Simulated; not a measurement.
CaO:

```xyz
2
Lattice="0.0000 2.4036 2.4036 2.4036 0.0000 2.4036 2.4036 2.4036 0.0000" Properties=species:S:1:pos:R:3 pbc="T T T"
Ca    0.0000    0.0000    0.0000
O     2.4036    2.4036    2.4036
```

The cell is a database's computed one.

Base run:

- Program: an electronic-structure code
- Functional: LDA
- Potentials or basis: all-electron LAPW, scalar-relativistic
- Cutoff: 245 eV
- Density cutoff: 981 eV
- Basis error allowed: 0.001 eV/atom
- k mesh: 10 × 10 × 10
- Occupations: fermi-dirac, width 0.05 eV
- Spin: no spin polarisation

Its results: band gap on the k mesh 3.48 eV, indirect (least direct gap 3.86 eV); pressure -7.0 GPa.

Problem. After a change of settings the same cell gave: band gap on the k mesh 4.20 eV, indirect (least direct gap 4.58 eV); pressure -0.9 GPa. Which change was it?
A. functional from LDA to RPBE
B. functional from LDA to PBEsol; occupations from fermi-dirac, width 0.05 eV to gaussian, width 0.05 eV
C. functional from LDA to r2SCAN
D. functional from LDA to revPBE

Solution. C.

r2SCAN gives the wider gap, since meta-GGAs in the generalised Kohn-Sham scheme recover part of the derivative discontinuity.

Not every run made on this cell is shown here.

Timing: 7 timed runs behind this (inputs of 2 atoms) needed 5.7 to 21 s of wall time each (median 6.8 s), on one thread of various Arm Neoverse and Intel Xeon processors. Of these: revPBE band structure, 5.7 s; r2SCAN band structure, 8.7 s. This isn't a like-for-like benchmark. The hosts were shared with other jobs. The program was a development build.
